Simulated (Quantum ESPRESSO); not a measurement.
The system is TiNi.

```
Ni Ti
1.0
     2.98807    0.00000    0.00000
     0.00000    2.98807    0.00000
     0.00000    0.00000    2.98807
Ni Ti
1 1
Direct
  0.00000 0.00000 0.00000
  0.50000 0.50000 0.50000
```

The cell comes from a database or a generator and needn't be the stable form of this composition.

| Item | Value |
| --- | --- |
| Program | Quantum ESPRESSO 7.5 |
| Task | single point |
| Functional | PBE |
| Potentials or basis | SSSP 1.3 efficiency PBE |
| Cutoff | 748 eV |
| Density cutoff | 5987 eV |
| k mesh | 9 × 9 × 9 |
| Occupations | fermi-dirac, width 0.05 eV |
| Spin | collinear spin, ferromagnetic start |
| Starting moments | [1.0, 1.0] μB |

On this cell: pressure 3.7 GPa; largest force zero by symmetry; net moment 0.00 μB per cell; band gap on the k mesh none (metal or under the smearing width).

The same run follows on a disturbed copy (atoms moved at random, drawn with an rms of 0.05 Å):

```
CELL_PARAMETERS angstrom
2.98807 0.00000 0.00000
0.00000 2.98807 0.00000
0.00000 0.00000 2.98807
ATOMIC_POSITIONS crystal
Ni 0.98114 0.00126 0.98664
Ti 0.50187 0.49515 0.50955
```

What does the disturbed cell give?

The energy (extrapolated to zero smearing) moves by +9.9 meV/atom; pressure 4.1 GPa; largest force 0.416 eV/Å; net moment 0.00 μB per cell; band gap on the k mesh none (metal or under the smearing width).

Forces on the atoms (eV/Å):
```
Ni   0.274 -0.081  0.302
Ti  -0.274  0.081 -0.302
```

Stress tensor (GPa, compression positive):
```
 4.06 -0.03  0.13
-0.03  4.22 -0.04
 0.13 -0.04  4.02
```

Timing: of two timed runs behind this (PBE single point; inputs of 2 atoms), the shorter took 83 s of wall time and the longer 12 min, on one thread of Arm Neoverse V2. Launch command of the longer: `OMP_NUM_THREADS=1 pw.x -in pw.in > pw.out`. The hosts were shared, so the times are rough.
